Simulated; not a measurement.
# SiP₂O₇: field gradients at two levels of theory

Cell: a Materials Project structure (computed, not necessarily an observed phase) whose atoms were relaxed with PBE, the cell held.

```cif
data_SiP2O7
_symmetry_space_group_name_H-M 'P6_3/m'
_symmetry_Int_Tables_number 176
_cell_length_a 4.7133
_cell_length_b 4.7133
_cell_length_c 11.9971
_cell_angle_alpha 90.000
_cell_angle_beta 90.000
_cell_angle_gamma 120.000
loop_
_atom_site_label
_atom_site_type_symbol
_atom_site_symmetry_multiplicity
_atom_site_Wyckoff_symbol
_atom_site_fract_x
_atom_site_fract_y
_atom_site_fract_z
Si Si 2 b 0.0000 0.0000 0.5000
P P 4 f 0.6667 0.3333 0.3804
O7 O 12 i 0.2731 0.3285 0.5867
O11 O 2 d 0.6667 0.3333 0.2500
```

One atom of each set is listed.

First run. The numbers come from a DFT calculation (PBE, plane waves and PAW, scalar-relativistic, 420 eV cutoff, Γ-centred 6×6×2 k-points, Fermi–Dirac smearing 0.02 eV).

```json
{"site": "Si", "V_zz (10²¹ V/m²)": "0.17", "η": "0.00"}
{"site": "P", "V_zz (10²¹ V/m²)": "4.16", "η": "0.00"}
{"site": "O7", "V_zz (10²¹ V/m²)": "12.17", "η": "0.30"}
{"site": "O11", "V_zz (10²¹ V/m²)": "16.08", "η": "0.00"}
```

Second run. The same atoms and settings, except that the gradients are read without the response of the frozen cores to their surroundings (frozen_core: stored), which the first run includes.

(1) Given the first result, estimate the second.

## Answers

(1) 

```json
{"site": "Si", "V_zz": "0.17", "η": "0.00", "change of V_zz": "0.00"}
{"site": "P", "V_zz": "4.21", "η": "0.00", "change of V_zz": "+0.05"}
{"site": "O7", "V_zz": "12.53", "η": "0.30", "change of V_zz": "+0.36"}
{"site": "O11", "V_zz": "16.58", "η": "0.00", "change of V_zz": "+0.50"}
```

The largest change of V_zz is on O11, from 16.08 to 16.58. In per cent, |V_zz| changes by +1 on P, +3 on O (all sites that start above 0.5).

At this cell the principal stresses reach 6 GPa in size with PBE, which can matter for small gradients.

Timing: of two timed runs behind this (inputs of 20 atoms), the shorter took 18 s of wall time and the longer 50 s, on one thread of Intel Xeon Platinum 8488C (Sapphire Rapids). Launch command: `dft run input.yaml --threads 1 --pin off --max-ram 2560MiB --backend cpu --events-out ev --progress --plain --runs-dir out`. The hosts were shared, so the times are rough. The program was a development build.
